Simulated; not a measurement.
HfO2 with an O vacancy: Gradients around a point defect

Defect: an O vacancy, neutral cell, 23 atoms; a supercell of HfO2 (fluorite type, Fm-3m) built from a computed structure from the Materials Project (it need not be an observed phase), with the ions relaxed around the defect (PBE).

```yaml
crystal:
  lattice:
    - [0.00000, 5.03216, 5.03216]
    - [5.03216, 0.00000, 5.03216]
    - [5.03216, 5.03216, 0.00000]
  atoms:
    - { symbol: Hf, position: [0.00125, 0.00125, 0.00125] }
    - { symbol: Hf, position: [0.00125, 0.00125, 0.49626] }
    - { symbol: Hf, position: [0.00125, 0.49626, 0.00125] }
    - { symbol: Hf, position: [0.00478, 0.49841, 0.49841] }
    - { symbol: Hf, position: [0.49626, 0.00125, 0.00125] }
    - { symbol: Hf, position: [0.49841, 0.00478, 0.49841] }
    - { symbol: Hf, position: [0.49841, 0.49841, 0.00478] }
    - { symbol: Hf, position: [0.49841, 0.49841, 0.49841] }
    - { symbol: O, position: [0.37265, 0.37265, 0.87735] }
    - { symbol: O, position: [0.37265, 0.87735, 0.37265] }
    - { symbol: O, position: [0.37265, 0.87735, 0.87735] }
    - { symbol: O, position: [0.87735, 0.37265, 0.37265] }
    - { symbol: O, position: [0.87735, 0.37265, 0.87735] }
    - { symbol: O, position: [0.87735, 0.87735, 0.37265] }
    - { symbol: O, position: [0.87500, 0.87500, 0.87500] }
    - { symbol: O, position: [0.12500, 0.12500, 0.12500] }
    - { symbol: O, position: [0.13024, 0.13024, 0.61976] }
    - { symbol: O, position: [0.13024, 0.61976, 0.13024] }
    - { symbol: O, position: [0.13024, 0.61976, 0.61976] }
    - { symbol: O, position: [0.61976, 0.13024, 0.13024] }
    - { symbol: O, position: [0.61976, 0.13024, 0.61976] }
    - { symbol: O, position: [0.61976, 0.61976, 0.13024] }
    - { symbol: O, position: [0.62500, 0.62500, 0.62500] }
```

Sites (sets of like atoms) are named by element and the number of their first atom in this list.

The vacancy sits at fractional position (0.3750, 0.3750, 0.3750).

All values are calculated (DFT, PBE, plane waves and PAW, scalar-relativistic, collinear spin, 420 eV cutoff, Γ-centred 3×3×3 k-points, Fermi–Dirac smearing 0.01 eV), not measured. Start moments as typed (μB): 0 0 0 0.5 0 0.5 0.5 0.5 0 0 0 0 0 0 0 0 0 0 0 0 0 0 0 by atom.

C_Q = eQV_zz/h, which is 24.18 MHz for Q = 1 b and V_zz = 10²¹ V/m²; η = (V_xx − V_yy)/V_zz.

Moments used: Q(177Hf) = 3365 mb; Q(17O) = -25.58 mb.

Problem. List the sites by distance from the defect with their parameters.

Solution. The start moments die out, and the cell ends without spin.

```tsv
site	atoms alike	distance (Å)	V_zz (10²¹ V/m²)	η	C_Q (MHz)
Hf4	4	2.15	10.13	0.00	824
O17	6	2.46	1.22	0.63	-0.756
O9	6	3.56	0.35	0.55	-0.217
Hf1	4	4.17	-0.22	0.00	-17.7
O16	1	4.36	0.00	–	0
O23	1	4.36	0.00	–	0
O15	1	5.03	0.00	–	0
```

In the pure host every site is cubic and has no gradient, so all of these come from the defect and its images.

The defect repeats with the cell of 23 atoms, so it feels its images. O9, Hf1, O16, O23 and O15 lie about as near to a second image as to the first, so V_zz and η there (zeros too) aren't those beside a lone defect. This high-symmetry form of HfO2 is unstable when cold, to shifts of the oxygen columns, towards the tetragonal form. The symmetry of the cell holds that distortion back, wholly or in part, and it would change the field gradients, the more the larger the distortion. Without spin–orbit coupling the gradients at and beside Hf can be off by some per cent, at some sites by more. The cell keeps the host's lattice, and with the defect in it the PBE pressure is 8 GPa.

The relaxation (5 steps) took 3.7 min of wall time (3.7 min of CPU time) and 1 GiB at its peak, on 1 thread of Arm Neoverse V2 (aarch64; 8 cores open to the job, memory cap 3.0 GiB, no GPU), a shared host with a load of 0.5 a core.
